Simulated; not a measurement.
Starting structure of a cell relaxation (symmetry kept):

```
CELL_PARAMETERS angstrom
5.48217 0.00000 0.00000
-2.74108 4.74770 0.00000
0.00000 0.00000 3.35392
ATOMIC_POSITIONS crystal
In 0.00000 0.00000 0.50000
In 0.33333 0.66667 0.00000
Bi 0.66667 0.33333 0.50000
```

All numbers below come from an electronic-structure code, DFT PBE, scalar-relativistic, plane waves, PAW.

Cutoff 420 eV; k points 9×9×12 on the computed 3-atom cell (Γ-centred); Gaussian smearing, width 0.10 eV; no spin polarisation.

Problem. What does it relax to?

Solution. The volume increases by 0.83 Å³/atom to 29.93 Å³/atom, and the energy falls by 10.6 meV/atom. Final structure:
```
In Bi
1.0
     5.60644    0.00000    0.00000
    -2.80322    4.85532    0.00000
     0.00000    0.00000    3.29840
In Bi
2 1
Direct
  0.00000 0.00000 0.50000
  0.33333 0.66667 0.00000
  0.66667 0.33333 0.50000
```

Spin–orbit coupling is left out, which can shift energies with elements as heavy as these.

Cost: 1 run of about 1.2 core-minutes, on Arm Neoverse V1 (shared hosts).